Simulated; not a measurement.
# InSe: the cell at several levels of theory

How does the equilibrium cell of the known phase of InSe (R3m) with 4 atoms a cell depend on the functional? It is relaxed with PBE-D3(BJ), r2SCAN+rVV10 and PBE-D4.

The COD entry's cell or inner coordinates are ideal or old and differ from later refinements, so a difference from it is no clean test against experiment.

Code: an electronic-structure code. PAW datasets, plane waves, zero pressure. Spin-unpolarised throughout; all numbers are computed.

## 1. The structure to begin with

The symmetry is R3m (No. 160, trigonal); a = 4.000 Å, c = 25.320 Å in the conventional setting, 29.24 Å³ an atom. In has 3 Se at 2.64 Å and 1 In at 2.82 Å; In has 3 Se at 2.63 Å and 1 In at 2.82 Å; Se has 3 In at 2.64 Å; Se has 3 In at 2.63 Å.

The structure in full:

```xyz
4
Lattice="2.0000 1.1547 8.4400 -2.0000 1.1547 8.4400 0.0000 -2.3094 8.4400" Properties=species:S:1:pos:R:3 pbc="T T T"
In    0.0000    0.0000    0.0000
In    0.0000    0.0000    2.8206
Se    0.0000    0.0000   15.6098
Se    0.0000    0.0000   20.9675
```

## 2. Relaxation with PBE-D3(BJ)

Contents of input.yaml:

```yaml
crystal:
  lattice:
    - [2.0, 1.1547005384, 8.44]
    - [-2.0, 1.1547005384, 8.44]
    - [0.0, -2.3094010768, 8.44]
  atoms:
    - { symbol: In, position: [0.0, 0.0, 0.0] }
    - { symbol: In, position: [0.1114, 0.1114, 0.1114] }
    - { symbol: Se, position: [0.6165, 0.6165, 0.6165] }
    - { symbol: Se, position: [0.8281, 0.8281, 0.8281] }
kpoints:
  mp_grid: { grid: [6, 6, 6] }
hamiltonian:
  xc: pbe
  dispersion: d3bj
scf:
  occupations: { method: fermi_dirac, width: 0.02 }
relax:
  f_tol: 0.005
  cell: {}
output:
  write_density: true
  write_potential: true
  elf: true
  volumetric_format: npy
```

On the command line:

```
dft run input.yaml --threads 2 --pin off --max-ram 2211MiB --backend cpu --events-out ev --progress --plain --runs-dir out
```

Further steps of the session: Relaxation with r2SCAN+rVV10; Relaxing with PBE-D4.

Q: Predict the outcome of this session. Wanted: for each run, a; c; volume; space group; SCF geometries.

**Answer**, as computed:

```
       level  a (Å)   c (Å)  volume (Å³/atom)  space group  SCF geometries
  PBE-D3(BJ)  4.039  24.889            29.309          R3m               7
r2SCAN+rVV10  4.021  25.232            29.444          R3m               6
      PBE-D4  4.037  24.823            29.196          R3m               6
```

**Reading.** From the start to the first minimum the volume moved by +0.2 %. The volume runs from PBE-D4 (least) to r2SCAN+rVV10 (most), a spread of 0.8 %, or 0.3 % in length if all axes shared it alike. A measured a is 4.002 Å (“High Broad‐Band Photoresponsivity of Mechanically Formed InSe–Graphene van der Waals Heterostructures”, 2015, pmc:4768130); the misses are PBE-D3(BJ) +0.9 %, r2SCAN+rVV10 +0.5 %, PBE-D4 +0.9 %. A measured c is 24.961 Å (“High Broad‐Band Photoresponsivity of Mechanically Formed InSe–Graphene van der Waals Heterostructures”, 2015, pmc:4768130); the misses are PBE-D3(BJ) -0.3 %, r2SCAN+rVV10 +1.1 %, PBE-D4 -0.6 %. The calculation is for a static lattice, without the thermal expansion and zero-point motion that a deposited cell holds.

**Sources of the measured values.**

“High Broad‐Band Photoresponsivity of Mechanically Formed InSe–Graphene van der Waals Heterostructures”, 2015, pmc:4768130 reports, for a bulk crystal of InSe: lattice constant a 4.002 Å; lattice constant c 24.961 Å.

Wall-clock times with 4 atoms in the input: PBE-D4 relaxation, 68 s; PBE-D3(BJ) relaxation, 84 s; r2SCAN+rVV10 relaxation, 3.8 min. They ran on 2 threads (processor not recorded). The times give a sense of scale, and aren't a controlled comparison. The program was a development build.
